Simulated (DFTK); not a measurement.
# HfS2 (P-3m1) in DFTK: settings compared, part 2 of 2

DFTK 0.8.2. Earlier steps stand in the parts before.

### 3 Band structure, LDA

run.jl

```julia
using DFTK
using PseudoPotentialData
using Unitful, UnitfulAtomic
using LinearAlgebra, Printf
using AtomsBase
include("save.jl")
disable_threading()

cell = [[3.63966418, 0.0, 0.0],
        [-1.81983209, 3.1520416411, 0.0],
        [0.0, 0.0, 6.05556247]]u"Å"
system = periodic_system([:Hf => [0.0, 0.0, 0.0],
                          :S => [0.3333333333, 0.6666666667, 0.23604795],
                          :S => [0.6666666667, 0.3333333333, 0.76395205]],
                         cell; fractional=true)
lattice   = austrip.(hcat(cell_vectors(system)...))
symbols   = atomic_symbol(system, :) .|> Symbol
positions = [lattice \ austrip.(position(system, i)) for i in 1:length(system)]
pseudopotentials = PseudoFamily("cp2k.nc.sr.lda.v0_1.largecore.gth")
elements = Dict(s => ElementPsp(s, pseudopotentials) for s in unique(symbols))
atoms    = [elements[s] for s in symbols]

build_model(lattice, positions; symmetries=true) =
    model_DFT(lattice, atoms, positions;
              functionals=LDA(),
              temperature=austrip(0.05u"eV"),
              smearing=Smearing.FermiDirac(),
              symmetries)
Ecut  = 34.0  # hartree
kgrid = [7, 7, 4]
tol   = 1e-6
to_GPa = ustrip(uconvert(u"GPa", 1u"hartree/bohr^3"))

model = build_model(lattice, positions)
basis = PlaneWaveBasis(model; Ecut, kgrid)
display(basis)
scfres = self_consistent_field(basis;
                               tol,
                               nbandsalg=AdaptiveBands(model; n_bands_converge=17))
display(scfres.energies)
@printf "Fermi level: %.6f eV\n" ustrip(auconvert(u"eV", something(scfres.εF, NaN)))
forces = compute_forces_cart(scfres)
println("Forces (eV/Å)")
for (s, f) in zip(symbols, forces)
    @printf "%-3s %12.6f %12.6f %12.6f\n" s ustrip.(auconvert.(u"eV/Å", f))...
end
stress = compute_stresses_cart(scfres)
println("Stress (GPa)")
display(round.(stress * to_GPa; digits=4))
println("Levels at the first k-point (eV): ", round.(ustrip.(auconvert.(u"eV", scfres.eigenvalues[1][1:scfres.n_bands_converge])); digits=4))
save_scf!(scfres; forces, stress)

points = Dict("G" => [0.0, 0.0, 0.0], "A" => [0.0, 0.0, 0.5], "H" => [0.3333333333, 0.3333333333, 0.5], "K" => [0.3333333333, 0.3333333333, 0.0], "L" => [0.5, 0.0, 0.5], "M" => [0.5, 0.0, 0.0])
segments = [("G", "M", 6), ("M", "K", 4), ("K", "G", 7), ("G", "A", 3), ("A", "L", 6), ("L", "H", 4), ("H", "A", 7), ("L", "M", 3), ("K", "H", 3)]
kcoords = vcat([[points[a] + t * (points[b] - points[a]) for t in range(0, 1, n)] for (a, b, n) in segments]...)
bands = compute_bands(scfres, ExplicitKpoints(kcoords); n_bands=19, tol=1e-5)
for (k, ε) in zip(bands.basis.kpoints, bands.eigenvalues)
    @printf "%d %8.4f %8.4f %8.4f " k.spin k.coordinate...
    println(join([@sprintf("%9.4f", e) for e in ustrip.(auconvert.(u"eV", ε .- scfres.εF))]))
end
results["band_energies"] = rows(bands.eigenvalues); results["band_kpoints"] = rows(kcoords)
```

Potentials or basis: cp2k.nc.sr.lda.v0_1.largecore.gth (LDA, GTH).

Command:

```sh
> julia --threads=1 run.jl  # save.jl only writes the numbers to a file and isn't shown; printed stress counts tension as positive
```

Log:

```text
PlaneWaveBasis discretization:

    Ecut                 : 34.0 Ha
    fft_size             : (40, 40, 64), 102400 total points
    kgrid                : MonkhorstPack([7, 7, 4])
    num.   red. kpoints  : 196
    num. irred. kpoints  : 28

    Discretized Model(lda_x+lda_c_pw, 3D):
        lattice (in Bohr)    : [6.87797   , -3.43898  , 0         ]
                               [0         , 5.9565    , 0         ]
                               [0         , 0         , 11.4434   ]
        unit cell volume     : 468.82 Bohr³

        atoms                : HfS₂
        pseudopot. family    : PseudoFamily("cp2k.nc.sr.lda.v0_1.largecore.gth")

        num. electrons       : 24
        spin polarization    : none
        temperature          : 0.0018375 Ha
        smearing             : DFTK.Smearing.FermiDirac()

        terms                : Kinetic()
                               AtomicLocal()
                               AtomicNonlocal()
                               Ewald(nothing)
                               PspCorrection()
                               Hartree()
                               Xc(lda_x, lda_c_pw)
                               Entropy()
n     Energy            log10(ΔE)   log10(Δρ)   Diag
---   ---------------   ---------   ---------   ----
  1   -68.42134238025                    0.13    5.2
  2   -70.56941940754        0.33       -0.11    3.6
  3   -70.76415585025       -0.71       -0.46    5.1
  4   -70.79958612067       -1.45       -0.86    4.2
  5   -70.80683567784       -2.14       -1.27    4.5
  6   -70.80738489796       -3.26       -1.61    3.1
  7   -70.80764177216       -3.59       -2.62    1.9
  8   -70.80765093579       -5.04       -3.28    3.3
  9   -70.80765140452       -6.33       -3.45    3.5
 10   -70.80765147644       -7.14       -4.23    1.8
 11   -70.80765148210       -8.25       -4.39    3.2
 12   -70.80765148270       -9.22       -5.18    1.9
 13   -70.80765148273      -10.43       -5.57    3.4
 14   -70.80765148274      -11.30       -6.28    2.5
Energy breakdown (in Ha):
    Kinetic             23.1834063
    AtomicLocal         -53.6901966
    AtomicNonlocal      -4.3808018
    Ewald               -46.5583702
    PspCorrection       2.0600972
    Hartree             19.0590864
    Xc                  -10.4808727
    Entropy             -0.0000001

    total               -70.807651482738
Fermi level: 4.630025 eV
Forces (eV/Å)
Hf     -0.000000     0.000000     0.000000
S       0.000000     0.000000    -0.279238
S      -0.000000    -0.000000     0.279238
Stress (GPa)
3×3 StaticArraysCore.SMatrix{3, 3, Float64, 9} with indices SOneTo(3)×SOneTo(3):
 5.8093   0.0      0.0
 0.0      5.8093  -0.0
 0.0     -0.0      4.1713
Levels at the first k-point (eV): [-57.6537, -26.548, -26.4472, -26.4472, -8.8938, -7.2225, -0.5225, 1.3229, 1.3229, 4.0077, 4.0387, 4.0387, 6.0082, 6.0082, 6.6684, 9.2538, 9.6248]
1   0.0000   0.0000   0.0000  -62.2837 -31.1780 -31.0772 -31.0772 -13.5238 -11.8526  -5.1526  -3.3071  -3.3071  -0.6223  -0.5913  -0.5913   1.3782   1.3782   2.0383   4.6237   4.9948   4.9948   5.1476
1   0.1000   0.0000   0.0000  -62.2837 -31.1746 -31.0948 -31.0811 -13.4075 -11.8694  -5.0125  -3.4563  -3.2446  -1.3259  -0.8788  -0.5596   1.4082   1.7274   2.2252   4.4857   4.9566   5.1339   6.0872
1   0.2000   0.0000   0.0000  -62.2823 -31.1660 -31.1402 -31.0914 -13.0881 -11.9120  -4.6333  -3.7104  -3.0986  -2.6127  -1.3587  -0.6961   1.1917   2.3512   2.6493   4.5434   5.0173   6.2642   7.0729
1   0.3000   0.0000   0.0000  -62.2803 -31.1964 -31.1545 -31.1041 -12.6632 -11.9518  -4.4390  -3.7272  -3.5344  -2.9830  -1.6864  -1.2621   0.9197   2.8763   3.1353   5.1428   5.3418   6.6580   7.3351
1   0.4000   0.0000   0.0000  -62.2794 -31.2408 -31.1458 -31.1143 -12.3343 -11.9177  -5.0747  -3.5723  -3.2239  -2.9749  -1.9676  -1.7930   0.7378   3.2641   3.4507   5.3521   5.7393   6.6112   6.8622
1   0.5000   0.0000   0.0000  -62.2791 -31.2577 -31.1424 -31.1182 -12.2533 -11.8424  -5.3886  -3.4274  -2.9941  -2.9648  -2.3378  -1.8012   0.6763   3.4212   3.4350   5.6564   5.9117   5.9156   7.3373
[... 35 lines left out ...]
1   0.3333   0.3333   0.2500  -62.2788 -31.2020 -31.2020 -31.1383 -11.9514 -11.9514  -4.4272  -4.1192  -4.1192  -2.4473  -2.4473  -2.3992   2.0452   2.9539   2.9539   5.3362   5.3362   6.9566   8.6305
1   0.3333   0.3333   0.5000  -62.2791 -31.2020 -31.2020 -31.1384 -11.9519 -11.9519  -4.3029  -4.1899  -4.1899  -2.6186  -2.3094  -2.3094   2.1308   2.8066   2.8066   5.6174   5.6174   7.4944   7.9716
```

These settings aren't checked as converged: the numbers below hold their error.

Results:

- Free energy: -1926.7744 eV
- Largest force: 0.279 eV/Å
- Band gap on the k mesh: 1.13 eV, indirect (least direct gap 1.82 eV)
- Band gap along the path: 1.09 eV, indirect (least direct gap 1.89 eV)

Caveat: the cutoff is short for these potentials, so energies and forces aren't converged, fitted volumes are rough and the log's stress (off by 3 to 10 GPa or more in trials) isn't used; spin-orbit coupling is left out, which moves the levels of the heavy elements.

### 4 Equation of state, PBEsol

run.jl

```julia
using DFTK
using PseudoPotentialData
using Unitful, UnitfulAtomic
using LinearAlgebra, Printf
include("save.jl")
disable_threading()

lines     = readlines("HfS2.xyz")
cell_ang  = reshape(parse.(Float64, split(match(r"Lattice=\"([^\"]+)\"", lines[2])[1])), 3, 3)
lattice   = austrip(1u"Å") * cell_ang
symbols   = [Symbol(split(l)[1]) for l in lines[3:end]]
positions = [round.(cell_ang \ parse.(Float64, split(l)[2:4]); digits=9) for l in lines[3:end]]
pseudopotentials = PseudoFamily("cp2k.nc.sr.pbe.v0_1.semicore.gth")
elements = Dict(s => ElementPsp(s, pseudopotentials) for s in unique(symbols))
atoms    = [elements[s] for s in symbols]

build_model(lattice, positions; symmetries=true) =
    model_DFT(lattice, atoms, positions;
              functionals=PBEsol(),
              temperature=austrip(0.05u"eV"),
              smearing=Smearing.FermiDirac(),
              symmetries)
Ecut  = 40.0  # hartree
kgrid = [5, 5, 3]
tol   = 1e-6
to_GPa = ustrip(uconvert(u"GPa", 1u"hartree/bohr^3"))

results["points"] = []
for scale in [0.94, 0.96, 0.98, 1.0, 1.02, 1.04, 1.06]
    println("\n=== scale = ", scale)
    model = build_model(cbrt(scale) * lattice, positions)
    basis = PlaneWaveBasis(model; Ecut, kgrid)
    t0 = time()
    scfres = self_consistent_field(basis;
                                   tol,
                                   nbandsalg=AdaptiveBands(model; n_bands_converge=17))
    seconds = time() - t0
    @printf "SCF: %d iterations, %.1f s\n" scfres.n_iter seconds
    forces = compute_forces_cart(scfres)
    stress = compute_stresses_cart(scfres)
    @printf "V = %.5f Å^3  F = %.8f Ha  max force = %.5f eV/Å  p = %.4f GPa\n" ustrip(auconvert(u"Å^3", model.unit_cell_volume)) scfres.energies.total ustrip(auconvert(u"eV/Å", maximum(norm, forces))) (-tr(stress) / 3 * to_GPa)
    push!(results["points"], save_scf!(scfres; forces, stress, d=Dict{String,Any}("seconds" => seconds, "n_matvec" => get(scfres, :n_matvec, 0))))
end

# third-order Birch-Murnaghan fit in x = V^(-2/3)
V = [0.94, 0.96, 0.98, 1.0, 1.02, 1.04, 1.06] * abs(det(lattice))
E = [p["total"] for p in results["points"]]
x = V .^ (-2 / 3)
c = [x .^ 0 x x .^ 2 x .^ 3] \ E
Δ = c[3]^2 - 3c[2] * c[4]
if Δ > 0
    x0 = (-c[3] + sqrt(Δ)) / 3c[4]
    B0 = 4 / 9 * x0^(7 / 2) * (2c[3] + 6c[4] * x0)
    @printf "V0 = %.4f Å^3  B0 = %.2f GPa\n" ustrip(auconvert(u"Å^3", x0^(-3 / 2))) B0 * to_GPa
end
```

HfS2.xyz

```xyz
3
Lattice="3.6396641800 0.0000000000 0.0000000000 -1.8198320900 3.1520416411 0.0000000000 0.0000000000 0.0000000000 6.0555624700" Properties=species:S:1:pos:R:3 pbc="T T T"
Hf     0.0000000000      0.0000000000      0.0000000000
S     -0.0000000002      2.1013610942      1.4294031071
S      1.8198320902      1.0506805469      4.6261593629
```

Potentials or basis: cp2k.nc.sr.pbe.v0_1.semicore.gth (PBE, GTH).

Command:

```sh
> julia --threads=1 run.jl  # save.jl only writes the numbers to a file and isn't shown; printed stress counts tension as positive
```

These settings aren't checked as converged: the numbers below hold their error.

Results:

* Equilibrium volume: 22.77 Å³/atom (rough: see the caveat)
* Bulk modulus at fixed shape and positions: 99 GPa (rough)

Caveat: the k mesh is coarse (spacing up to 0.40 Å⁻¹), so the values aren't converged; the fit of the energies and the printed pressures disagree; the cutoff is short for these potentials, so energies and forces aren't converged, fitted volumes are rough and the log's stress (off by 3 to 10 GPa or more in trials) isn't used; the cell was scaled at fixed shape and fractional positions, which overstates the stiffness of a crystal with free parameters, most of all of layers and chains; the potentials were made for another functional, which shifts forces and pressure; this functional lacks dispersion, which binds the layers, so the pressure and a relaxed spacing across them are unreliable.

### 5 Band structure, TASK

run.jl

```julia
using DFTK
using PseudoPotentialData
using Unitful, UnitfulAtomic
using LinearAlgebra, Printf
using AtomsBase
include("save.jl")
disable_threading()

cell = [[3.63966418, 0.0, 0.0],
        [-1.81983209, 3.1520416411, 0.0],
        [0.0, 0.0, 6.05556247]]u"Å"
system = periodic_system([:Hf => [0.0, 0.0, 0.0],
                          :S => [0.3333333333, 0.6666666667, 0.23604795],
                          :S => [0.6666666667, 0.3333333333, 0.76395205]],
                         cell; fractional=true)
lattice   = austrip.(hcat(cell_vectors(system)...))
symbols   = atomic_symbol(system, :) .|> Symbol
positions = [lattice \ austrip.(position(system, i)) for i in 1:length(system)]
pseudopotentials = Dict(:Hf => "Hf.upf", :S => "S.upf")
elements = Dict(s => ElementPsp(s, pseudopotentials; rcut=10.0) for s in unique(symbols))
atoms    = [elements[s] for s in symbols]

build_model(lattice, positions; symmetries=true) =
    model_DFT(lattice, atoms, positions;
              functionals=[:mgga_x_task, :lda_c_pw],
              temperature=austrip(0.05u"eV"),
              smearing=Smearing.FermiDirac(),
              symmetries)
Ecut  = 45.0  # hartree
kgrid = [5, 5, 3]
tol   = 1e-6
to_GPa = ustrip(uconvert(u"GPa", 1u"hartree/bohr^3"))

model = build_model(lattice, positions)
basis = PlaneWaveBasis(model; Ecut, kgrid)
display(basis)
scfres = self_consistent_field(basis;
                               tol,
                               nbandsalg=AdaptiveBands(model; n_bands_converge=24))
display(scfres.energies)
@printf "Fermi level: %.6f eV\n" ustrip(auconvert(u"eV", something(scfres.εF, NaN)))
forces = compute_forces_cart(scfres)
println("Forces (eV/Å)")
for (s, f) in zip(symbols, forces)
    @printf "%-3s %12.6f %12.6f %12.6f\n" s ustrip.(auconvert.(u"eV/Å", f))...
end
stress = compute_stresses_cart(scfres)
println("Stress (GPa)")
display(round.(stress * to_GPa; digits=4))
println("Levels at the first k-point (eV): ", round.(ustrip.(auconvert.(u"eV", scfres.eigenvalues[1][1:scfres.n_bands_converge])); digits=4))
save_scf!(scfres; forces, stress)

points = Dict("G" => [0.0, 0.0, 0.0], "A" => [0.0, 0.0, 0.5], "H" => [0.3333333333, 0.3333333333, 0.5], "K" => [0.3333333333, 0.3333333333, 0.0], "L" => [0.5, 0.0, 0.5], "M" => [0.5, 0.0, 0.0])
segments = [("G", "M", 6), ("M", "K", 4), ("K", "G", 7), ("G", "A", 3), ("A", "L", 6), ("L", "H", 4), ("H", "A", 7), ("L", "M", 3), ("K", "H", 3)]
kcoords = vcat([[points[a] + t * (points[b] - points[a]) for t in range(0, 1, n)] for (a, b, n) in segments]...)
bands = compute_bands(scfres, ExplicitKpoints(kcoords); n_bands=26, tol=1e-5)
for (k, ε) in zip(bands.basis.kpoints, bands.eigenvalues)
    @printf "%d %8.4f %8.4f %8.4f " k.spin k.coordinate...
    println(join([@sprintf("%9.4f", e) for e in ustrip.(auconvert.(u"eV", ε .- scfres.εF))]))
end
results["band_energies"] = rows(bands.eigenvalues); results["band_kpoints"] = rows(kcoords)
```

Potentials or basis: in-house norm-conserving set (r2SCAN, scalar relativistic).

Command:

```sh
> julia --threads=1 run.jl  # save.jl only writes the numbers to a file and isn't shown; printed stress counts tension as positive
```

Results (log left out):

| Item | Value |
| --- | --- |
| Free energy | -14685.3287 eV |
| Pressure | 6.8 GPa |
| Largest force | 0.084 eV/Å |
| Band gap on the k mesh | 2.25 eV, indirect (least direct gap 2.91 eV) |
| Band gap along the path | 2.10 eV, indirect (least direct gap 2.91 eV) |

Forces in eV/Å, atoms in the order of the input:
```
Hf   0.000  0.000  0.000
S    0.000  0.000  0.084
S    0.000  0.000 -0.084
```

Stress tensor (GPa, compression positive):
```
7.04 0.00 0.00
0.00 7.04 0.00
0.00 0.00 6.21
```

Levels at the corners of the path, in eV from the valence-band top:
| point | band 17 | band 18 | band 19 | band 20 | band 21 | band 22 |
| --- | --- | --- | --- | --- | --- | --- |
| Γ | -0.06 | -0.06 | -0.05 | 2.90 | 2.90 | 3.81 |
| M | -2.40 | -1.77 | -1.36 | 2.24 | 5.02 | 5.17 |
| K | -2.11 | -2.11 | -1.75 | 3.67 | 4.69 | 4.69 |
| Γ | -0.06 | -0.06 | -0.05 | 2.90 | 2.90 | 3.81 |
| A | -1.43 | -0.15 | -0.15 | 2.88 | 2.88 | 4.11 |
| L | -2.32 | -1.19 | -0.99 | 2.10 | 5.00 | 5.20 |
| H | -2.09 | -1.87 | -1.87 | 3.80 | 4.47 | 4.47 |
| A | -1.43 | -0.15 | -0.15 | 2.88 | 2.88 | 4.11 |
| L | -2.32 | -1.19 | -0.99 | 2.10 | 5.00 | 5.20 |
| M | -2.40 | -1.77 | -1.36 | 2.24 | 5.02 | 5.17 |
| K | -2.11 | -2.11 | -1.75 | 3.67 | 4.69 | 4.69 |
| H | -2.09 | -1.87 | -1.87 | 3.80 | 4.47 | 4.47 |

Caveat: the potentials were made for another functional, which shifts forces and pressure; spin-orbit coupling is left out, which moves the levels of the heavy elements; the mesh misses the band edges, which the band path finds closer together.

### 6 For comparison

An earlier run on the cell as given: functional PBE; potentials or basis dojo.nc.sr.pbe.v0_4_1.standard.upf (PBE); cutoff 952 eV; k mesh 8 × 8 × 5; occupations fermi-dirac, width 0.05 eV; no spin polarisation.

* Pressure: 1.7 GPa
* Largest force: 0.195 eV/Å
* Band gap on the k mesh: 1.23 eV, indirect (least direct gap 1.94 eV)

### 7 Comparison with measurements

Step 5. Measured gap of HfS2: 1.96 eV (indirect; quoted in “Stress-Tuned Optical Transitions in Layered 1T-MX2 (M= Hf, Zr, Sn; X= S, Se) Crystals”, 2022, arxiv:2210.12074). This calculation gives 2.10 eV (+0.14 eV). Spin-orbit coupling on Hf is left out. The value is that of TASK, without temperature or zero-point motion. The cell is a database's relaxed one, not the measured one, which moves gaps too.
